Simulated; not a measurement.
# BiO: the effect of functional

The system is BiO.

```
CELL_PARAMETERS angstrom
2.03912 1.17729 3.18357
-2.03912 1.17729 3.18357
0.00000 -2.35458 3.18357
ATOMIC_POSITIONS crystal
Bi 0.00727 0.00727 0.00727
O 0.26773 0.26773 0.26773
```

The cell comes from a database or a generator and needn't be the stable form of this composition.

The cell isn't the ideal one: volume scaled by 1.06.

Alike in all runs:

```yaml
Program: an electronic-structure code
Task: single point
Potentials_or_basis: built-in PAW
k_mesh: 8 × 8 × 8
Occupations: fermi-dirac, width 0.05 eV
Spin: no spin polarisation
```

```csv
functional,cutoff,pressure (GPa)
LDA,420 eV (not typed: the program's choice for these potentials),-8.6
PBEsol,420 eV (not typed: the program's choice for these potentials),?
r2SCAN,500 eV (not typed: the program's choice for these potentials),-5.9
```

**Question.** What does the run with functional PBEsol give?

**Answer.** Pressure -6.7 GPa.

Caveats: an odd number of electrons without spin polarisation forces a metal; a magnetic or distorted state may lie lower; the PAW data sets come from PBE, with cores solved anew for the run's functional, which leaves a small shift of forces and pressure.

Runs at the PBE level aren't shown here.

Wall-clock times with 2 atoms in the input: LDA single point, 3.8 s; PBEsol single point, 3.9 s; r2SCAN single point, 12 s. They ran on 2 threads of Intel Xeon at 2.5 GHz (Skylake/Cascade Lake). The times give a sense of scale, and aren't a controlled comparison. The hosts were shared, so the times are rough. The program was a development build.
